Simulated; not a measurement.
BaLiF3 (Pm-3m) from a database structure, relaxed with r2SCAN, was run in a plane-wave code under altered settings. All numbers are computed, without spin polarisation but where a row says otherwise.

```yaml
crystal:
  lattice:
    - [3.98108, 0.00000, 0.00000]
    - [0.00000, 3.98108, 0.00000]
    - [0.00000, 0.00000, 3.98108]
  atoms:
    - { symbol: Ba, position: [0.00000, 0.00000, 0.00000] }
    - { symbol: Li, position: [0.50000, 0.50000, 0.50000] }
    - { symbol: F, position: [0.00000, 0.50000, 0.50000] }
    - { symbol: F, position: [0.50000, 0.50000, 0.00000] }
    - { symbol: F, position: [0.50000, 0.00000, 0.50000] }
```

The base run's other keys:
```yaml
kpoints:
  mp_grid: { grid: [4, 4, 4] }
hamiltonian:
  xc: hse06
scf:
  occupations: { method: fixed }
  n_extra_bands: 5
```

It takes 13 iterations with 1237 plane waves at 420 eV and 10 k points, and leaves a mean stress of +0.91 GPa. The gap over this mesh is 8.750 eV. It ran on 4 threads of Arm Neoverse N1 (shared host).

Outcomes, with energy and stress as changes against the base:
```
                                               setting            outcome  ΔF (meV/atom)  Δ mean stress (GPa)  gap on the mesh (eV)  iterations  wall time
                PBE hybrid, exx coeff 0.35, unscreened          converged              –                 -1.1                10.652          12       18 s
hamiltonian.pseudopotentials: nc (cutoff then 1320 eV)  converged, warned              –                 +0.4                 8.655          14       72 s
```
A dash marks a value that wasn't obtained or can't be compared. Stress is positive in compression. The base took 18 s.

- PBE hybrid, exx coeff 0.35, unscreened. That is 35 % exact exchange, at all ranges, against HSE06's 25 % screened at 0.208 1/Å. The mean stress moves by -1.1 GPa and the gap on the mesh by +1.902 eV (to 10.652). Totals of different functionals aren't comparable.
- hamiltonian.pseudopotentials: nc. Another set of potentials replaces the default one; the cutoff becomes 1320 eV and the cell holds 34 electrons (base 34). The mean stress moves by +0.4 GPa and the gap on the mesh by -0.096 eV (to 8.655). Totals and absolute levels hang on the potentials; gap and stress can be compared. Warned: slots ram shed.

Spin-orbit coupling is left out.

The program warns that its thresholds are loose for a hybrid's stress.

The meshes of the hybrids are coarse, so their gaps aren't converged to the digits shown.
